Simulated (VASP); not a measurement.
# BaSi2 in VASP: notebook

The runs below take BaSi2 through single point, with PBEsol.

Program: VASP 6.6.1. These are calculated values, not measurements. Logs are shortened: lines on timing, memory, paths and dates and some standing lists are left out, and cuts for length are marked.

## (1) The cell of the first run

The cell holds a slab with vacuum, 9 atoms: a = 4.035 Å, b = 6.584 Å, c = 24.112 Å, α = 90.00°, β = 90.00°, γ = 107.84°.

## (2) Single point, PBEsol (clean slab, lower half held)

INCAR reads:

```
SYSTEM = BaSi2
ALGO = Fast
DIPOL = 0.5 0.5 0.499
EDIFF = 1E-7
ENCUT = 520
GGA = PS
IDIPOL = 3
ISIF = 2
ISMEAR = 0
ISYM = 0
LASPH = .TRUE.
LCHARG = .FALSE.
LDIPOL = .TRUE.
LREAL = .FALSE.
LWAVE = .FALSE.
NBANDS = 37
NELM = 100
PREC = Accurate
SIGMA = 0.1
```

KPOINTS reads:

```
k-points
0
G
  8 5 1
  0 0 0
```

POSCAR reads:

```
BaSi2
1.0
    4.0348006374      0.0000000000      0.0000000000
   -2.0174003187      6.2674903663      0.0000000000
    0.0000000000      0.0000000000     24.1124220079
Si Ba
6 3
Direct
    0.3999371382      0.7998742763      0.3525153963
    0.9108893880      0.8217787761      0.4068787723
    0.0553504012      0.1107008025      0.4728183120
    0.5900669797      0.1800821164      0.5237155317
    0.7148321391      0.4299038590      0.5973121868
    0.2770481328      0.5545574687      0.6381553128
    0.6554132631      0.3108265262      0.3796970843
    0.3228384404      0.6457839739      0.4997049376
    0.9981468118      0.9968993480      0.6241912991
```

Potentials or basis: VASP PAW PBE potentials, release 64 (Si, Ba_sv).

Run with:

```bash
> cat potpaw_PBE.64/Si/POTCAR potpaw_PBE.64/Ba_sv/POTCAR > POTCAR
> mpirun -np 1 vasp_std > vasp.out
```

OUTCAR:

```text
SYSTEM = BaSi2
   EDIFF = 1E-7
   ENCUT = 520
   GGA = PS
   ISIF = 2
   ISMEAR = 0
   ISYM = 0
   LASPH = .TRUE.
   LREAL = .FALSE.
   NELM = 100
   PREC = Accurate

 ion  position               nearest neighbor table
   1  0.400  0.800  0.353-   2 2.41   2 2.41   7 3.27   8 3.68   7 3.73   7 3.73
   2  0.911  0.822  0.407-   1 2.41   1 2.41   3 2.41   8 3.21   8 3.21   7 3.27   7 3.73   7 3.73

   3  0.055  0.111  0.473-   4 2.40   4 2.40   2 2.41   7 3.27   7 3.27   8 3.42   8 3.60   8 3.60
                             9 3.72
   4  0.590  0.180  0.524-   5 2.37   3 2.40   3 2.40   9 3.35   9 3.36   8 3.40   7 3.57   8 3.59
                             8 3.60
   5  0.715  0.430  0.597-   4 2.37   6 2.38   6 2.38   8 3.38   8 3.38   9 3.44   9 3.44   9 3.61

   6  0.277  0.555  0.638-   5 2.38   5 2.38   8 3.39   9 3.45   9 3.45   9 3.51
   7  0.655  0.311  0.380-   2 3.27   1 3.27   3 3.27   3 3.27   4 3.57   1 3.73   2 3.73   1 3.73
                             2 3.73   8 4.10   8 4.11
   8  0.323  0.646  0.500-   2 3.21   2 3.21   5 3.38   5 3.38   6 3.39   4 3.40   3 3.42   4 3.59
                             4 3.60   3 3.60   3 3.60   1 3.68   7 4.10   7 4.11   9 4.23   9 4.23
   9  0.998  0.997  0.624-   4 3.35   4 3.36   5 3.44   5 3.44   6 3.45   6 3.45   6 3.51   5 3.61
                             3 3.72   8 4.23   8 4.23

IMPORTANT INFORMATION: All symmetrisations will be switched off!
NOSYMM: (Re-)initialisation of all symmetry stuff for point group C_1.

----------------------------------------------------------------------------------------

                                     Primitive cell

  volume of cell :     609.7567

  direct lattice vectors                    reciprocal lattice vectors
     4.034800637  0.000000000  0.000000000     0.247843720  0.079776748  0.000000000
    -2.017400319  6.267490366  0.000000000     0.000000000  0.159553496  0.000000000
     0.000000000  0.000000000 24.112422008     0.000000000  0.000000000  0.041472400

  length of vectors
     4.034800637  6.584173413 24.112422008     0.260366740  0.159553496  0.041472400

  position of ions in fractional coordinates (direct lattice)
     0.399937138  0.799874276  0.352515396
     0.910889388  0.821778776  0.406878772
     0.055350401  0.110700802  0.472818312
     0.590066980  0.180082116  0.523715532
     0.714832139  0.429903859  0.597312187
     0.277048133  0.554557469  0.638155313
     0.655413263  0.310826526  0.379697084
     0.322838440  0.645783974  0.499704938
     0.998146812  0.996899348  0.624191299

  ion indices of the primitive-cell ions
   primitive index   ion index
                 1           1
                 2           2
                 3           3
                 4           4
                 5           5
                 6           6
                 7           7
                 8           8
                 9           9

----------------------------------------------------------------------------------------

 KPOINTS: k-points

Automatic generation of k-mesh.
 Grid dimensions read from file:
 generate k-points for:    8    5    1

 Generating k-lattice:

  Cartesian coordinates                     Fractional coordinates (reciprocal lattice)
     0.030980465  0.009972094  0.000000000     0.125000000 -0.000000000  0.000000000
     0.000000000  0.031910699  0.000000000     0.000000000  0.200000000  0.000000000
     0.000000000  0.000000000  0.041472400     0.000000000  0.000000000  1.000000000

  Length of vectors
     0.032545842  0.031910699  0.041472400

  Shift w.r.t. Gamma in fractional coordinates (k-lattice)
     0.000000000  0.000000000  0.000000000

 -----------------------------------------------------------------------------
|                                                                             |
|           W    W    AA    RRRRR   N    N  II  N    N   GGGG   !!!           |
|           W    W   A  A   R    R  NN   N  II  NN   N  G    G  !!!           |
|           W    W  A    A  R    R  N N  N  II  N N  N  G       !!!           |
|           W WW W  AAAAAA  RRRRR   N  N N  II  N  N N  G  GGG   !            |
|           WW  WW  A    A  R   R   N   NN  II  N   NN  G    G                |
|           W    W  A    A  R    R  N    N  II  N    N   GGGG   !!!           |
|                                                                             |
|     Your reciprocal lattice and k-lattice belong to different lattice       |
|     classes:                                                                |
|                                                                             |
|        The reciprocal lattice is base centered orthorhombic,                |
|        whereas your k-lattice is simple monoclinic.                         |
|                                                                             |
|     Results are often still useful ...                                      |
|                                                                             |
 -----------------------------------------------------------------------------

 WARNING: IBZKPT: internal override: KBLOWUP is changed to .FALSE.
      ... skipping the blow-up phase ...

 Subroutine IBZKPT returns following result:
 ===========================================

 Found     21 irreducible k-points:

 Following reciprocal coordinates:
            Coordinates               Weight
  0.000000  0.000000  0.000000      1.000000
  0.125000  0.000000  0.000000      2.000000
  0.250000  0.000000  0.000000      2.000000
  0.375000  0.000000  0.000000      2.000000
  0.500000  0.000000  0.000000      1.000000
  0.000000  0.200000  0.000000      2.000000
[... 13 lines left out ...]
 -0.250000  0.400000  0.000000      2.000000
 -0.125000  0.400000  0.000000      2.000000
   k-points           NKPTS =     21   k-points in BZ     NKDIM =     21   number of bands    NBANDS=     37
   number of dos      NEDOS =    301   number of ions     NIONS =      9
   total plane-waves  NPLWV = 270000
   dimension x,y,z NGX =    30 NGY =   50 NGZ =  180
   dimension x,y,z NGXF=    60 NGYF=  100 NGZF=  360
   ions per type =               6   3
   NGX,Y,Z   is equivalent  to a cutoff of  12.36, 12.62, 12.41 a.u.
   NGXF,Y,Z  is equivalent  to a cutoff of  24.72, 25.25, 24.82 a.u.
 SYSTEM =  BaSi2
   PREC   = accura    normal or accurate (medium, high low for compatibility)
   ISTART =      0    job   : 0-new  1-cont  2-samecut
   ICHARG =      2    charge: 1-file 2-atom 10-const
   ISPIN  =      1    spin polarized calculation?
   LNONCOLLINEAR =      F non collinear calculations
   LSORBIT =      F    spin-orbit coupling
   LASPH  =      T    aspherical Exc in radial PAW
   ENCUT  =  520.0 eV  38.22 Ry    6.18 a.u.   7.50 12.24 44.83*2*pi/ulx,y,z
   NELM   =    100;   NELMIN=  2; NELMDL= -5     # of ELM steps
   EDIFF  = 0.1E-06   stopping-criterion for ELM
   LREAL  =      F    real-space projection
   EDIFFG = 0.1E-05   stopping-criterion for IOM
   NSW    =      0    number of steps for IOM
   IBRION =     -1    ionic relax: 0-MD 1-quasi-New 2-CG
   NFREE  =      0    steps in history (QN), initial steepest desc. (CG)
   ISIF   =      2    stress and relaxation
   ISYM   =      0    0-nonsym 1-usesym 2-fastsym
   POTIM  = 0.5000    time-step for ionic-motion
   TEBEG  =    0.0;   TEEND  =   0.0 temperature during run
   PSTRESS=    0.0 pullay stress
   NELECT =      54.0000    total number of electrons
   NUPDOWN=      -1.0000    fix difference up-down
   EMIN   =  10.00;   EMAX   =-10.00  energy-range for DOS
   EFERMI =   0.00;   METHOD = LEGACY
   ISMEAR =     0;   SIGMA  =   0.10  broadening in eV -4-tet -1-fermi 0-gaus
   EFERMI_NEDOS =   21; number of points for ismear=-14 and -15
   IALGO  =     68    algorithm
   IMIX   =      4    mixing-type and parameters
     AMIX     =   0.40;   BMIX     =  1.00
     AMIX_MAG =   1.60;   BMIX_MAG =  1.00
  volume/ion in A,a.u.               =      67.75       457.20
  Fermi-wavevector in a.u.,A,eV,Ry     =   0.729716  1.378963  7.244905  0.532485
  Thomas-Fermi vector in A             =   1.821507
   LORBIT       =      0    0 simple, 1 ext, 2 COOP (PROOUT), +10 PAW based schemes
   GGA     = PS    functional components
   LHFCALC =     F    Hartree Fock is set to
   AEXX    =    0.0000 exact exchange contribution
   IVDW    =     0    specifies the selected vdW correction
   LEPSILON=     F    determine dielectric tensor
   LRPA    =     F    only Hartree local field effects (RPA)
 non-spin polarized calculation
 RMM-DIIS sequential band-by-band and
 Gauss-broadening in eV      SIGMA  =   0.10
  energy-cutoff  :      520.00
  volume of cell :      609.76
 maximum number of plane-waves:     16463
   NGX = 15   NGY = 25   NGZ = 89

 dipolmoment           0.000000      0.000000      0.074734 electrons x Angstroem

 number of electron      54.0000000 magnetization

 dipolmoment           0.000000      0.000000     -0.070996 electrons x Angstroem

 Free energy of the ion-electron system (eV)
  ---------------------------------------------------
  ext. energy  EPLUGINS =         0.00000000
  ---------------------------------------------------
  free energy    TOTEN  =       -42.64145328 eV

  energy without entropy =      -42.61850414  energy(sigma->0) =      -42.62997871

 E-fermi :  -0.2438     XC(G=0):  -4.2033

 val. band max:       -0.2561233955   @ k =  -0.1250   0.2000   0.0000
 cond. band min:      -0.2107442234   @ k =   0.0000   0.0000   0.0000
 fundamental gap:      0.0453791721
 Fermi energy:        -0.2437660873

 k-point     1 :       0.0000    0.0000    0.0000
  band No.  band energies     occupation
      1     -28.5825      2.00000
      2     -28.3825      2.00000
      3     -27.7680      2.00000
      4     -14.0225      2.00000
      5     -13.9022      2.00000
      6     -13.8295      2.00000
[... 29 lines left out ...]
     36       2.4121      0.00000
     37       2.7030      0.00000
[... 798 lines left out ...]
     36       2.1784      0.00000
     37       2.2272      0.00000

------------------------ aborting loop because EDIFF is reached ----------------------------------------

 vacuum level on the upper side and lower side of the slab       (xc-potential included)        -0.260         0.219

  FORCE on cell =-STRESS in cart. coord.  units (eV):
  Direction    XX          YY          ZZ          XY          YZ          ZX
  --------------------------------------------------------------------------------------
  -------------------------------------------------------------------------------------
  Total       -2.5486069     -3.3792920      0.9700138     -0.0016093      0.6497262     -0.0035225
  in kB       -6.6966382     -8.8793200      2.5487773     -0.0042286      1.7071998     -0.0092557
  external PRESSURE =      -4.3423936 kB  Pullay stress =       0.0000000 kB

 VOLUME and BASIS-vectors are now :
 -----------------------------------------------------------------------------
  energy-cutoff  :      520.00
  volume of cell :      609.76
      direct lattice vectors                 reciprocal lattice vectors
     4.034800637  0.000000000  0.000000000     0.247843720  0.079776748  0.000000000
    -2.017400319  6.267490366  0.000000000     0.000000000  0.159553496  0.000000000
     0.000000000  0.000000000 24.112422008     0.000000000  0.000000000  0.041472400

 POSITION                                       TOTAL-FORCE (eV/Angst)
 -----------------------------------------------------------------------------------
      0.00000      5.01320      8.50000         0.000121     -0.535660      0.235487
      2.01740      5.15049      9.81083        -0.000782      0.683033     -0.134997
     -0.00000      0.69382     11.40079        -0.000381     -0.056010      0.262984
      2.01750      1.12866     12.62805        -0.000504      0.017944     -0.017286
      2.01692      2.69442     14.40264         0.000008      0.003594      0.034124
     -0.00093      3.47568     15.38747        -0.000290     -0.015798      0.030402
      2.01740      1.94810      9.15542         0.001636     -0.093240     -0.475330
     -0.00022      4.04744     12.04910        -0.000074     -0.005451      0.019429
      2.01618      6.24806     15.05076         0.000267      0.001588      0.045186
 -----------------------------------------------------------------------------------
    total drift:                               -0.000006     -0.000042     -0.000406

  FREE ENERGIE OF THE ION-ELECTRON SYSTEM (eV)
  ---------------------------------------------------
  free  energy   TOTEN  =       -42.6414532833 eV

  energy  without entropy=      -42.6185041378  energy(sigma->0) =      -42.62997871

 vacuum level on the upper side and lower side of the slab         2.955         3.460
```

Wall time 14 min (1 thread of AMD EPYC 9R14 (Zen 4), shared host); peak memory 0.74 GiB.

Results:

```
Free energy            : -42.6415 eV
Largest force          : 0.696 eV/Å
Band gap on the k mesh : none (metal or under the smearing width)
```

Forces on the atoms (eV/Å):
```
Si   0.000 -0.536  0.235
Si  -0.001  0.683 -0.135
Si   0.000 -0.056  0.263
Si  -0.001  0.018 -0.017
Si   0.000  0.004  0.034
Si   0.000 -0.016  0.030
Ba   0.002 -0.093 -0.475
Ba   0.000 -0.005  0.019
Ba   0.000  0.002  0.045
```

Caveat: the PAW data sets were made with another functional, which shifts forces and pressure a little.

## (3) Single point, PBEsol (clean slab, lower half held)

INCAR reads:

```
SYSTEM = BaSi2
PREC = Accurate
ENCUT = 520
EDIFF = 1E-6
ISMEAR = 0
SIGMA = 0.1
LREAL = .False.
LASPH = .True.
NELM = 100
ALGO = Fast
ISIF = 2
LWAVE = .False.
LCHARG = .True.
LDIPOL = .True.
IDIPOL = 3
DIPOL = 0.5 0.5 0.501
GGA = PS
LELF = .True.
LVHAR = .True.
LVACPOTAV = .True.
NBANDS = 37
ISYM = 0
```

KPOINTS reads:

```
regular mesh
0
Gamma
  8 5 1
  0 0 0
```

POSCAR reads:

```
BaSi2
1.0
    4.0348006374      0.0000000000      0.0000000000
   -2.0174003187      6.2674903663      0.0000000000
    0.0000000000      0.0000000000     23.4246197940
Si Ba
6 3
Direct
    0.6409150330      0.2818300659      0.3628660817
    0.0482584409      0.0965168817      0.3894633309
    0.9855017699      0.9710035397      0.4867013754
    0.3988783056      0.7987088961      0.5169726299
    0.3019341627      0.6045388695      0.6043157847
    0.7281265280      0.4579755190      0.6410042745
    0.3445867369      0.6891734738      0.3761647063
    0.6856797817      0.3713888040      0.5010554324
    0.0099932838      0.0199662067      0.6291362061
```

Potentials or basis: VASP PAW PBE potentials, release 64 (Si, Ba_sv).

Run with:

```bash
> cat potpaw_PBE.64/Si/POTCAR potpaw_PBE.64/Ba_sv/POTCAR > POTCAR
> mpirun -np 1 vasp_std > vasp.out
```

OUTCAR:

```text
SYSTEM = BaSi2
   PREC = Accurate
   ENCUT = 520
   EDIFF = 1E-6
   ISMEAR = 0
   LREAL = .False.
   LASPH = .True.
   NELM = 100
   ISIF = 2
   GGA = PS
   ISYM = 0

 ion  position               nearest neighbor table
   1  0.641  0.282  0.363-   2 2.41   2 2.41   7 3.27   7 3.27   8 3.29   7 3.73
   2  0.048  0.097  0.389-   1 2.41   1 2.41   3 2.41   7 3.27   7 3.27   8 3.72   8 3.72   7 3.73

   3  0.986  0.971  0.487-   4 2.39   4 2.40   2 2.41   8 3.24   8 3.24   9 3.35   7 3.73   7 3.73
                             8 3.77
   4  0.399  0.799  0.517-   5 2.38   3 2.39   3 2.40   7 3.37   8 3.37   8 3.37   9 3.59   9 3.59
                             8 3.61
   5  0.302  0.605  0.604-   6 2.38   6 2.38   4 2.38   9 3.34   9 3.35   8 3.47   8 3.47   9 3.71

[... 1047 lines left out ...]

 VOLUME and BASIS-vectors are now :
 -----------------------------------------------------------------------------
  energy-cutoff  :      520.00
  volume of cell :      592.36
      direct lattice vectors                 reciprocal lattice vectors
     4.034800637  0.000000000  0.000000000     0.247843720  0.079776748  0.000000000
    -2.017400319  6.267490366  0.000000000     0.000000000  0.159553496  0.000000000
     0.000000000  0.000000000 23.424619794     0.000000000  0.000000000  0.042690127

 POSITION                                       TOTAL-FORCE (eV/Angst)
 -----------------------------------------------------------------------------------
      2.01740      1.76637      8.50000         0.024761     -0.346392      0.009327
      0.00000      0.60492      9.12303        -0.021302      0.432152      0.071327
      2.01740      6.08576     11.40079         0.001553     -0.423060      0.077335
     -0.00192      5.00590     12.10989        -0.001919      0.017253      0.019610
     -0.00135      3.78894     14.15587         0.000492     -0.019395      0.013386
      2.01393      2.87036     15.01528        -0.000228      0.000644      0.043230
      0.00000      4.31939      8.81152        -0.003924      0.311557     -0.278834
      2.01734      2.32768     11.73703         0.000763      0.009119     -0.003052
      0.00004      0.12514     14.73728        -0.000195      0.018123      0.047672
 -----------------------------------------------------------------------------------
    total drift:                                0.000065     -0.000098     -0.000657

  FREE ENERGIE OF THE ION-ELECTRON SYSTEM (eV)
  ---------------------------------------------------
  free  energy   TOTEN  =       -42.7223203358 eV

  energy  without entropy=      -42.7027770494  energy(sigma->0) =      -42.71254869

 vacuum level on the upper side and lower side of the slab         3.103         3.435
```

OSZICAR:

```text
N       E                     dE             d eps       ncg     rms          rms(c)
DAV:   1     0.426119165753E+03    0.42612E+03   -0.19269E+04  1610   0.110E+03
DAV:   2     0.710916252842E+01   -0.41901E+03   -0.40889E+03  2225   0.232E+02
DAV:   3    -0.424902501842E+02   -0.49599E+02   -0.49234E+02  2012   0.852E+01
[... 17 lines left out ...]
RMM:  21    -0.427222729053E+02   -0.65397E-04   -0.13829E-05  2129   0.818E-03    0.951E-04
RMM:  22    -0.427223079811E+02   -0.35076E-04   -0.83562E-06  1886   0.600E-03    0.416E-04
RMM:  23    -0.427223160802E+02   -0.80991E-05   -0.29787E-06  1520   0.393E-03    0.308E-04
RMM:  24    -0.427223193555E+02   -0.32753E-05   -0.16452E-06  1336   0.299E-03    0.185E-04
RMM:  25    -0.427223203358E+02   -0.98037E-06   -0.59731E-07  1206   0.230E-03
   1 F= -.42722320E+02 E0= -.42712549E+02  d E =-.195433E-01
```

Wall time 14 min (1 thread of AMD EPYC 9R14 (Zen 4), shared host); peak memory 0.74 GiB.

What came out:

```yaml
Free_energy: -42.7223 eV
Largest_force: 0.439 eV/Å
Band_gap_on_the_k_mesh: none (metal or under the smearing width)
Work_function_of_the_upper_face: 3.24 eV
Work_function_of_the_lower_face: 3.57 eV
```

Forces on the atoms (eV/Å):
```
Si   0.025 -0.346  0.009
Si  -0.021  0.432  0.071
Si   0.002 -0.423  0.077
Si  -0.002  0.017  0.020
Si   0.000 -0.019  0.013
Si   0.000  0.001  0.043
Ba  -0.004  0.312 -0.279
Ba   0.001  0.009 -0.003
Ba   0.000  0.018  0.048
```

Caveat: the PAW data sets were made with another functional, which shifts forces and pressure a little.
